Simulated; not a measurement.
**CsAsF6: input, output and frames of a trajectory**

Method: DFT PBE, scalar-relativistic, plane waves, PAW. The runs took a 420 eV cutoff, a shifted (0.5, 0.5, 0.5 steps) 2×2×2 mesh and Fermi–Dirac smearing (0.1 eV). The mesh is coarse. No spin polarisation.

16 atoms, starting at 1.04 times the perfect crystal's volume (space group R-3, the cell as given, not relaxed at this level); constant energy, velocities drawn at 1200 K, fixed cell; 38 steps of 2 fs. The run is short and not equilibrated.

Self-consistency was reached.

Time: 2.6 min on 4 threads of Arm Neoverse N1, with other jobs on the host, peak memory 0.77 GiB.

Command:
```bash
dft run input.yaml --threads 4 --pin off --max-ram 5120MiB --backend cpu --events-out ev --progress --plain --runs-dir out
```

Input:
```yaml
crystal:
  lattice:
    - [-3.9066006429, -2.2554769328, 5.313109016]
    - [3.9066006429, -2.2554769328, 5.313109016]
    - [0.0, 4.5109538656, 5.313109016]
  atoms:
    - { symbol: Cs, position: [0.25, 0.25, 0.25] }
    - { symbol: Cs, position: [0.75, 0.75, 0.75] }
    - { symbol: As, position: [0.0, 0.0, 0.0] }
    - { symbol: As, position: [0.5, 0.5, 0.5] }
    - { symbol: F, position: [0.504112755, 0.418231815, 0.771365545] }
    - { symbol: F, position: [0.004112755, 0.918231815, 0.271365545] }
    - { symbol: F, position: [0.418231815, 0.771365545, 0.504112755] }
    - { symbol: F, position: [0.918231815, 0.271365545, 0.004112755] }
    - { symbol: F, position: [0.728634455, 0.995887245, 0.081768185] }
    - { symbol: F, position: [0.228634455, 0.495887245, 0.581768185] }
    - { symbol: F, position: [0.081768185, 0.728634455, 0.995887245] }
    - { symbol: F, position: [0.581768185, 0.228634455, 0.495887245] }
    - { symbol: F, position: [0.995887245, 0.081768185, 0.728634455] }
    - { symbol: F, position: [0.495887245, 0.581768185, 0.228634455] }
    - { symbol: F, position: [0.771365545, 0.504112755, 0.418231815] }
    - { symbol: F, position: [0.271365545, 0.004112755, 0.918231815] }
basis:
  ecutwfc: 420
kpoints:
  mp_grid: { grid: [2, 2, 2], shift: [0.5, 0.5, 0.5] }
hamiltonian:
  xc: pbe
scf:
  occupations: { method: fermi_dirac, width: 0.1034 }
  lower_state_search: "off"
  convergence: { dr2_threshold: 1.0e-07 }
output:
  forces: true
  stress: true
md:
  timestep: 2.0
  n_steps: 38
  ensemble: nve
  temperature: 1200.0
  initial_velocities: maxwell_boltzmann
  seed: 17919
```

Output (its end):
```
...
SCF converged after 8 iterations
Free energy (F): -30758.776358 eV
Harris-Foulkes:  -30758.776358 eV  (|F-HF|=4.90e-9)
Internal energy: -30758.776358 eV  (E = F + TS)
E sigma→0 (E₀):  -30758.776358 eV
Fermi energy:    3.072288 eV
--- Per-component energies (eV) ---
  E_band       = -1419.910549
  E_kinetic    = 2969.464153
  E_local      = -16507.018454  (includes V_loc(G=0)·N_el)
  E_nonlocal   = -383.810312
  E_hartree    = 7267.419271
  E_xc         = -1459.341354
  E_vxc        = -1633.120242  (∫ρ·V_xc dr)
  E_paw        = -16228.391105  (= ΣΔE_a)
  E_vpaw       = -400.287106  (= ΣTr[D̂ρ^β])
  E_aug_tail   = 0.024699  (compensation charges beyond the density's cutoff)
  E_ewald      = -6417.123255
  E_smearing   = -0.000000  (= −TS)
  E_closure    = -0.000000  (closes the sum)
  Σ components = -30758.776358   (vs F -30758.776358, Δ=0.00e0)
--- Forces (eV/Å), atoms counted from 1 ---
  atom   1  Cs    -0.03712934     0.14670299     0.07469239
  atom   2  Cs    -0.42369678     0.78196305    -0.53622799
  atom   3  As     0.53289436    -1.78710551    -0.87620130
  atom   4  As     0.82740654    -0.96593210     0.60345036
  atom   5  F      0.40584430    -0.05154390     0.42474736
  atom   6  F     -0.54650589     0.54989614     0.94356376
  atom   7  F     -1.21909155     1.14094281    -0.35814022
  atom   8  F     -1.54332993    -0.11489939    -0.30790329
  atom   9  F      0.48339102     0.30963655    -0.37169221
  atom  10  F      0.90931086    -0.12957781     0.05418521
  atom  11  F      0.67144157    -0.14358017     0.58182791
  atom  12  F      0.16393106    -0.62878575     0.34226926
  atom  13  F      0.01880216    -0.33811779    -0.20291087
  atom  14  F     -0.12660182     0.13097741    -0.48615138
  atom  15  F      0.11442832     1.14803306    -0.52042280
  atom  16  F     -0.23104689    -0.04862682     0.63488049
  max |Σ_I F_I| component: 4.80e-5 eV/Å
--- Stress (GPa, compression-positive) ---
       -0.088881       0.937158      -1.567340
        0.937157       3.116056       1.438773
       -1.567339       1.438773       3.392543
  P = ⅓ Tr σ = 2.1399 GPa (21.399 kbar)
--- MD trajectory: 38 steps, t = 0.0 → 76.0 fs ---
  final state: T = 563.2 K   F+E_penalty+E_count = -30758.77635776 eV   E_kin = 1.092009 eV
  conserved energy: peak-to-peak 1.054e-2 eV (6.589e-4 eV/atom) over 76.0 fs
```

Frames along the run (Å, eV/Å; dE is the potential energy from the first frame):

```xyz
16
Lattice="-3.907 -2.255 5.313 3.907 -2.255 5.313 0.000 4.511 5.313" Properties=species:S:1:pos:R:3:forces:R:3 pbc="T T T" time_fs=0.00 dE_eV=0.0000 T_K=1200
Cs    0.000    0.000    3.985    0.000    0.000    0.000
Cs    0.000    0.000   11.954    0.000    0.000    0.000
As    0.000    0.000    0.000    0.000    0.000    0.000
As    0.000    0.000    7.970    0.000    0.000    0.000
F    -0.336    1.399    8.999    0.013   -0.057   -0.034
F     3.571   -0.856    6.342    0.013   -0.057   -0.034
F     1.380   -0.409    8.999   -0.056    0.017   -0.034
F    -2.527   -2.665    6.342   -0.056    0.017   -0.034
F     1.044   -3.521    9.597   -0.043   -0.040    0.034
F     1.044    0.990    6.940   -0.043   -0.040    0.034
F     2.527    2.665    9.597    0.056   -0.017    0.034
F    -1.380    0.409    6.940    0.056   -0.017    0.034
F    -3.571    0.856    9.597   -0.013    0.057    0.034
F     0.336   -1.399    6.940   -0.013    0.057    0.034
F    -1.044   -0.990    8.999    0.043    0.040   -0.034
F    -1.044    3.521    6.342    0.043    0.040   -0.034
16
Lattice="-3.907 -2.255 5.313 3.907 -2.255 5.313 0.000 4.511 5.313" Properties=species:S:1:pos:R:3:forces:R:3 pbc="T T T" time_fs=6.00 dE_eV=0.3638 T_K=1014
Cs   -0.001   -0.022    3.979    0.002    0.041   -0.038
Cs    0.008   -0.017   11.971   -0.021    0.041   -0.068
As    0.016    0.061   -0.011    0.720   -3.504   -0.904
As   -0.025   -0.009    7.946   -0.021   -0.236    2.141
F    -0.339    1.349    9.059   -0.134   -0.091   -0.399
F     3.581   -0.911    6.292   -0.527    2.554    1.842
F     1.440   -0.367    8.995   -1.010   -0.172   -0.583
F    -2.478   -2.621    6.372   -0.551    0.148   -0.660
F     1.021   -3.478    9.602    0.532    0.443   -0.520
F     0.998    1.004    6.978    0.222    0.278   -0.511
F     2.508    2.692    9.631    0.039   -0.073   -0.238
F    -1.411    0.352    6.928   -0.043    0.301    0.007
F    -3.532    0.893    9.547   -0.160    0.615    0.506
F     0.293   -1.395    6.944    0.305   -0.375   -0.159
F    -1.112   -1.002    9.011    0.768    0.308   -0.424
F    -0.983    3.547    6.338   -0.123   -0.278    0.008
16
Lattice="-3.907 -2.255 5.313 3.907 -2.255 5.313 0.000 4.511 5.313" Properties=species:S:1:pos:R:3:forces:R:3 pbc="T T T" time_fs=12.00 dE_eV=0.8760 T_K=754
Cs   -0.002   -0.043    3.973    0.000    0.072   -0.066
Cs    0.016   -0.033   11.987   -0.046    0.071   -0.131
As    0.036    0.107   -0.025    0.941   -5.253   -1.279
As   -0.050   -0.019    7.932   -0.075   -0.240    3.212
F    -0.346    1.298    9.112   -0.257   -0.007   -0.632
F     3.582   -0.921    6.274   -0.830    3.948    2.917
F     1.484   -0.328    8.981   -1.422   -0.413   -0.784
F    -2.439   -2.575    6.390   -0.771    0.218   -1.032
F     1.007   -3.427    9.597    0.850    0.756   -0.846
F     0.955    1.022    7.006    0.306    0.467   -0.856
F     2.490    2.718    9.661    0.139   -0.145   -0.391
F    -1.443    0.300    6.916   -0.053    0.558    0.026
F    -3.497    0.941    9.506   -0.227    0.795    0.706
F     0.256   -1.397    6.945    0.564   -0.653   -0.275
F    -1.166   -1.008    9.015    1.114    0.339   -0.577
F    -0.924    3.569    6.334   -0.233   -0.513    0.008
16
Lattice="-3.907 -2.255 5.313 3.907 -2.255 5.313 0.000 4.511 5.313" Properties=species:S:1:pos:R:3:forces:R:3 pbc="T T T" time_fs=18.00 dE_eV=0.8097 T_K=785
Cs   -0.003   -0.065    3.967   -0.008    0.099   -0.077
Cs    0.024   -0.050   12.003   -0.070    0.089   -0.195
As    0.059    0.130   -0.045    0.358   -2.972    0.356
As   -0.075   -0.031    7.932    0.147   -0.193    2.944
F    -0.357    1.247    9.154   -0.360    0.238   -0.678
F     3.569   -0.864    6.306   -0.255    1.975    1.344
F     1.501   -0.297    8.952   -1.504   -0.622   -0.760
F    -2.413   -2.525    6.389   -0.835    0.240   -1.229
F     1.008   -3.364    9.578    0.578    0.574   -0.580
F     0.918    1.048    7.019    0.058    0.324   -0.830
F     2.474    2.742    9.684    0.427   -0.216   -0.333
F    -1.476    0.259    6.904    0.103    0.714    0.145
F    -3.465    1.003    9.478   -0.202    0.608    0.650
F     0.229   -1.411    6.940    0.664   -0.528   -0.165
F    -1.200   -1.008    9.009    1.160    0.186   -0.531
F    -0.869    3.581    6.330   -0.261   -0.516   -0.060
16
Lattice="-3.907 -2.255 5.313 3.907 -2.255 5.313 0.000 4.511 5.313" Properties=species:S:1:pos:R:3:forces:R:3 pbc="T T T" time_fs=24.00 dE_eV=0.7190 T_K=831
Cs   -0.004   -0.086    3.961   -0.017    0.121   -0.061
Cs    0.031   -0.066   12.018   -0.090    0.119   -0.254
As    0.084    0.139   -0.063   -0.264    0.155    1.806
As   -0.100   -0.043    7.946    0.604   -0.119    1.632
F    -0.374    1.200    9.183   -0.437    0.612   -0.545
F     3.551   -0.770    6.362    0.339   -0.236   -0.376
F     1.492   -0.277    8.910   -1.353   -0.771   -0.572
F    -2.403   -2.471    6.366   -0.698    0.202   -1.210
F     1.019   -3.290    9.548   -0.007    0.030    0.015
F     0.882    1.080    7.017   -0.346   -0.040   -0.550
F     2.467    2.761    9.701    0.725   -0.261   -0.184
F    -1.506    0.230    6.895    0.351    0.763    0.322
F    -3.437    1.076    9.461   -0.068    0.040    0.302
F     0.214   -1.434    6.934    0.598   -0.093    0.107
F    -1.214   -1.005    8.994    0.936   -0.148   -0.290
F    -0.819    3.585    6.325   -0.272   -0.373   -0.141
16
Lattice="-3.907 -2.255 5.313 3.907 -2.255 5.313 0.000 4.511 5.313" Properties=species:S:1:pos:R:3:forces:R:3 pbc="T T T" time_fs=30.00 dE_eV=0.8568 T_K=761
Cs   -0.005   -0.107    3.955   -0.022    0.132   -0.022
Cs    0.039   -0.082   12.033   -0.103    0.186   -0.301
As    0.108    0.149   -0.074   -0.814    2.290    2.227
As   -0.121   -0.056    7.967    0.997    0.110   -0.141
F    -0.400    1.164    9.203   -0.465    0.983   -0.319
F     3.539   -0.680    6.413    0.553   -1.314   -1.109
F     1.458   -0.271    8.858   -0.915   -0.857   -0.207
F    -2.405   -2.413    6.321   -0.226    0.100   -0.856
F     1.030   -3.215    9.519   -0.477   -0.476    0.509
F     0.839    1.112    7.006   -0.625   -0.369   -0.231
F     2.472    2.776    9.714    0.832   -0.256   -0.087
F    -1.531    0.215    6.892    0.541    0.722    0.473
F    -3.410    1.149    9.450    0.132   -0.720   -0.238
F     0.210   -1.458    6.929    0.436    0.341    0.336
F    -1.211   -1.005    8.974    0.457   -0.658    0.151
F    -0.774    3.581    6.317   -0.300   -0.214   -0.186
16
Lattice="-3.907 -2.255 5.313 3.907 -2.255 5.313 0.000 4.511 5.313" Properties=species:S:1:pos:R:3:forces:R:3 pbc="T T T" time_fs=36.00 dE_eV=1.0465 T_K=664
Cs   -0.006   -0.127    3.949   -0.021    0.132    0.026
Cs    0.046   -0.098   12.047   -0.109    0.289   -0.338
As    0.128    0.169   -0.074   -1.483    3.204    1.728
As   -0.139   -0.068    7.988    0.888    0.573   -1.769
F    -0.433    1.146    9.217   -0.406    1.105   -0.179
F     3.537   -0.612    6.444    0.570   -1.766   -1.309
F     1.408   -0.281    8.803   -0.057   -0.867    0.382
F    -2.411   -2.354    6.262    0.671   -0.066   -0.096
F     1.032   -3.149    9.499   -0.705   -0.743    0.768
F     0.785    1.137    6.990   -0.652   -0.548    0.018
F     2.492    2.786    9.726    0.668   -0.188   -0.092
F    -1.545    0.213    6.897    0.563    0.607    0.539
F    -3.380    1.209    9.434    0.222   -1.113   -0.507
F     0.214   -1.477    6.930    0.246    0.583    0.382
F    -1.199   -1.017    8.956   -0.091   -1.146    0.640
F    -0.735    3.574    6.306   -0.304   -0.058   -0.193
16
Lattice="-3.907 -2.255 5.313 3.907 -2.255 5.313 0.000 4.511 5.313" Properties=species:S:1:pos:R:3:forces:R:3 pbc="T T T" time_fs=40.00 dE_eV=1.1167 T_K=628
Cs   -0.007   -0.141    3.944   -0.019    0.128    0.055
Cs    0.050   -0.108   12.056   -0.114    0.369   -0.361
As    0.138    0.190   -0.069   -1.849    3.099    0.982
As   -0.148   -0.074    7.997    0.358    0.901   -2.447
F    -0.460    1.145    9.224   -0.297    0.950   -0.212
F     3.541   -0.585    6.452    0.537   -1.904   -1.314
F     1.373   -0.296    8.769    0.718   -0.816    0.868
F    -2.409   -2.315    6.220    1.371   -0.197    0.514
F     1.027   -3.113    9.493   -0.738   -0.781    0.819
F     0.743    1.148    6.979   -0.528   -0.585    0.137
F     2.513    2.791    9.733    0.397   -0.113   -0.163
F    -1.550    0.218    6.906    0.456    0.496    0.526
F    -3.358    1.239    9.419    0.145   -0.975   -0.334
F     0.219   -1.484    6.934    0.123    0.620    0.296
F    -1.192   -1.036    8.950   -0.295   -1.251    0.817
F    -0.712    3.568    6.297   -0.267    0.060   -0.184
16
Lattice="-3.907 -2.255 5.313 3.907 -2.255 5.313 0.000 4.511 5.313" Properties=species:S:1:pos:R:3:forces:R:3 pbc="T T T" time_fs=46.00 dE_eV=1.0681 T_K=653
Cs   -0.008   -0.161    3.938   -0.018    0.119    0.080
Cs    0.057   -0.122   12.068   -0.130    0.483   -0.398
As    0.146    0.234   -0.059   -1.648    2.108    0.030
As   -0.161   -0.081    8.002   -0.693    1.090   -2.424
F    -0.504    1.157    9.231   -0.037    0.418   -0.417
F     3.556   -0.572    6.444    0.439   -1.904   -1.174
F     1.333   -0.331    8.732    1.632   -0.600    1.449
F    -2.383   -2.259    6.166    1.865   -0.343    1.047
F     1.008   -3.069    9.496   -0.637   -0.650    0.727
F     0.672    1.156    6.965   -0.147   -0.532    0.244
F     2.548    2.797    9.740   -0.239    0.020   -0.384
F    -1.549    0.233    6.927    0.080    0.295    0.408
F    -3.324    1.269    9.392   -0.108   -0.411    0.261
F     0.228   -1.484    6.945   -0.037    0.531    0.030
F    -1.185   -1.083    8.954   -0.178   -0.888    0.677
F    -0.681    3.561    6.281   -0.144    0.266   -0.156
16
Lattice="-3.907 -2.255 5.313 3.907 -2.255 5.313 0.000 4.511 5.313" Properties=species:S:1:pos:R:3:forces:R:3 pbc="T T T" time_fs=52.00 dE_eV=0.8955 T_K=740
Cs   -0.010   -0.181    3.932   -0.025    0.108    0.082
Cs    0.063   -0.134   12.080   -0.166    0.569   -0.436
As    0.146    0.287   -0.049   -0.232    0.429   -0.162
As   -0.176   -0.083    7.996   -0.868    0.695   -1.128
F    -0.549    1.177    9.231    0.266   -0.193   -0.636
F     3.578   -0.594    6.415    0.224   -1.459   -0.701
F     1.322   -0.377    8.721    1.409   -0.147    1.426
F    -2.326   -2.210    6.131    1.145   -0.345    0.795
F     0.978   -3.037    9.513   -0.352   -0.312    0.423
F     0.599    1.154    6.955    0.422   -0.338    0.236
F     2.579    2.803    9.741   -0.972    0.110   -0.671
F    -1.548    0.254    6.956   -0.561    0.082    0.162
F    -3.292    1.292    9.370   -0.355    0.114    0.786
F     0.237   -1.476    6.956   -0.149    0.356   -0.296
F    -1.181   -1.146    8.969    0.211   -0.133    0.218
F    -0.652    3.558    6.261    0.004    0.465   -0.099
16
Lattice="-3.907 -2.255 5.313 3.907 -2.255 5.313 0.000 4.511 5.313" Properties=species:S:1:pos:R:3:forces:R:3 pbc="T T T" time_fs=58.00 dE_eV=0.9245 T_K=724
Cs   -0.011   -0.200    3.926   -0.036    0.098    0.076
Cs    0.069   -0.146   12.090   -0.219    0.624   -0.464
As    0.145    0.341   -0.039    1.341   -1.932   -0.580
As   -0.196   -0.081    7.985   -0.091   -0.085    0.630
F    -0.589    1.193    9.219    0.508   -0.620   -0.704
F     3.604   -0.642    6.374   -0.273   -0.131    0.521
F     1.335   -0.425    8.736    0.346    0.418    0.900
F    -2.248   -2.166    6.109   -0.074   -0.262    0.267
F     0.942   -3.011    9.536    0.111    0.202   -0.090
F     0.533    1.147    6.950    1.042   -0.031    0.091
F     2.593    2.811    9.729   -1.304    0.082   -0.755
F    -1.557    0.275    6.987   -1.260   -0.112   -0.125
F    -3.266    1.316    9.362   -0.488    0.392    1.004
F     0.243   -1.460    6.962   -0.193    0.204   -0.550
F    -1.173   -1.211    8.989    0.497    0.585   -0.229
F    -0.624    3.564    6.240    0.091    0.570    0.008
16
Lattice="-3.907 -2.255 5.313 3.907 -2.255 5.313 0.000 4.511 5.313" Properties=species:S:1:pos:R:3:forces:R:3 pbc="T T T" time_fs=64.00 dE_eV=1.2796 T_K=544
Cs   -0.012   -0.219    3.921   -0.043    0.094    0.075
Cs    0.074   -0.155   12.099   -0.284    0.668   -0.479
As    0.151    0.387   -0.033    2.107   -4.588   -2.037
As   -0.216   -0.080    7.977    0.573   -0.758    1.715
F    -0.620    1.199    9.194    0.626   -0.757   -0.551
F     3.624   -0.690    6.343   -1.057    1.942    2.441
F     1.354   -0.466    8.767   -0.582    0.846    0.331
F    -2.172   -2.128    6.093   -0.970   -0.183   -0.090
F     0.907   -2.981    9.559    0.587    0.707   -0.638
F     0.486    1.138    6.946    1.426    0.205   -0.085
F     2.584    2.820    9.704   -0.890   -0.027   -0.420
F    -1.589    0.295    7.017   -1.467   -0.299   -0.205
F    -3.248    1.347    9.371   -0.483    0.445    0.935
F     0.246   -1.441    6.958   -0.178    0.131   -0.655
F    -1.157   -1.266    9.004    0.560    1.061   -0.511
F    -0.594    3.580    6.219    0.076    0.513    0.174
16
Lattice="-3.907 -2.255 5.313 3.907 -2.255 5.313 0.000 4.511 5.313" Properties=species:S:1:pos:R:3:forces:R:3 pbc="T T T" time_fs=70.00 dE_eV=1.4202 T_K=472
Cs   -0.014   -0.238    3.915   -0.043    0.109    0.077
Cs    0.079   -0.163   12.107   -0.355    0.721   -0.498
As    0.165    0.412   -0.035    1.760   -4.827   -2.525
As   -0.233   -0.082    7.976    0.747   -1.032    1.609
F    -0.640    1.191    9.160    0.590   -0.565   -0.161
F     3.627   -0.706    6.355   -1.265    2.359    2.831
F     1.364   -0.491    8.804   -1.078    1.071   -0.088
F    -2.112   -2.093    6.075   -1.435   -0.133   -0.266
F     0.883   -2.938    9.569    0.736    0.807   -0.782
F     0.465    1.133    6.941    1.345    0.152   -0.106
F     2.560    2.829    9.672   -0.062   -0.107    0.139
F    -1.646    0.309    7.043   -0.853   -0.486    0.028
F    -3.240    1.386    9.398   -0.328    0.260    0.583
F     0.245   -1.420    6.942   -0.145    0.125   -0.617
F    -1.130   -1.302    9.011    0.429    1.264   -0.614
F    -0.562    3.606    6.201   -0.042    0.282    0.390
16
Lattice="-3.907 -2.255 5.313 3.907 -2.255 5.313 0.000 4.511 5.313" Properties=species:S:1:pos:R:3:forces:R:3 pbc="T T T" time_fs=76.00 dE_eV=1.2374 T_K=563
Cs   -0.016   -0.256    3.910   -0.037    0.147    0.075
Cs    0.083   -0.169   12.113   -0.424    0.782   -0.536
As    0.188    0.416   -0.049    0.533   -1.787   -0.876
As   -0.247   -0.089    7.983    0.827   -0.966    0.603
F    -0.649    1.173    9.123    0.406   -0.052    0.425
F     3.607   -0.682    6.416   -0.547    0.550    0.944
F     1.354   -0.497    8.840   -1.219    1.141   -0.358
F    -2.078   -2.060    6.053   -1.543   -0.115   -0.308
F     0.872   -2.882    9.567    0.483    0.310   -0.372
F     0.467    1.131    6.934    0.909   -0.130    0.054
F     2.534    2.836    9.642    0.671   -0.144    0.582
F    -1.718    0.315    7.070    0.164   -0.629    0.342
F    -3.237    1.430    9.434    0.019   -0.338   -0.203
F     0.242   -1.396    6.915   -0.127    0.131   -0.486
F    -1.096   -1.315    9.006    0.114    1.148   -0.520
F    -0.532    3.636    6.191   -0.231   -0.049    0.635
```